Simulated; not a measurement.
# How much do the gradients of Mo₃Se₄ depend on the method?

Cell: a structure deposited in the COD whose atoms were relaxed with PBE, the cell held.

```cif
data_Mo3Se4
_symmetry_space_group_name_H-M 'R-3:H'
_symmetry_Int_Tables_number 148
_cell_length_a 9.5450
_cell_length_b 9.5450
_cell_length_c 11.2100
_cell_angle_alpha 90.000
_cell_angle_beta 90.000
_cell_angle_gamma 120.000
loop_
_atom_site_label
_atom_site_type_symbol
_atom_site_symmetry_multiplicity
_atom_site_Wyckoff_symbol
_atom_site_fract_x
_atom_site_fract_y
_atom_site_fract_z
Mo Mo 18 f 0.8288 0.8484 0.3944
Se7 Se 18 f 0.9615 0.6705 0.4181
Se13 Se 6 c 0.0000 0.0000 0.2138
```

One atom of each set is listed; the run and its k-mesh use a cell of 14 atoms with edges of 6.66, 6.66, 6.66 Å.

First run. Method: Kohn–Sham DFT, PBE, plane waves and PAW, scalar-relativistic, 420 eV cutoff, Γ-centred 6×6×6 k-points, Fermi–Dirac smearing 0.05 eV.

```
site  V_zz (10²¹ V/m²)     η
  Mo              3.54  0.66
 Se7             -8.81  0.74
Se13             -3.37  0.00
```

Second run. The same atoms and settings, except that spin–orbit coupling is included (fully relativistic PAW files).

(1) Given the first result, estimate the second.

Answers

(1) 

```json
{"site": "Mo", "V_zz": "3.53", "η": "0.65", "change of V_zz": "-0.01"}
{"site": "Se7", "V_zz": "-8.76", "η": "0.73", "change of V_zz": "+0.05"}
{"site": "Se13", "V_zz": "-3.23", "η": "0.00", "change of V_zz": "+0.14"}
```

The largest change of V_zz is on Se13, from -3.37 to -3.23. In per cent, |V_zz| changes by 0 on Mo, -4 to -1 on Se (all sites that start above 2).

With no gap above 0.1 eV, as in a metal, the gradients can converge slowly in k.

Cost: of two timed runs behind this (inputs of 14 atoms), the shorter took 74 s of wall time and the longer 5.6 min, on 4 threads of Intel Xeon Platinum 8259CL (Skylake/Cascade Lake). Launch command: `dft run input.yaml --threads 4 --pin off --max-ram 8192MiB --backend cpu --events-out ev --progress --plain --runs-dir out`. The hosts were shared, and the program was a development build.
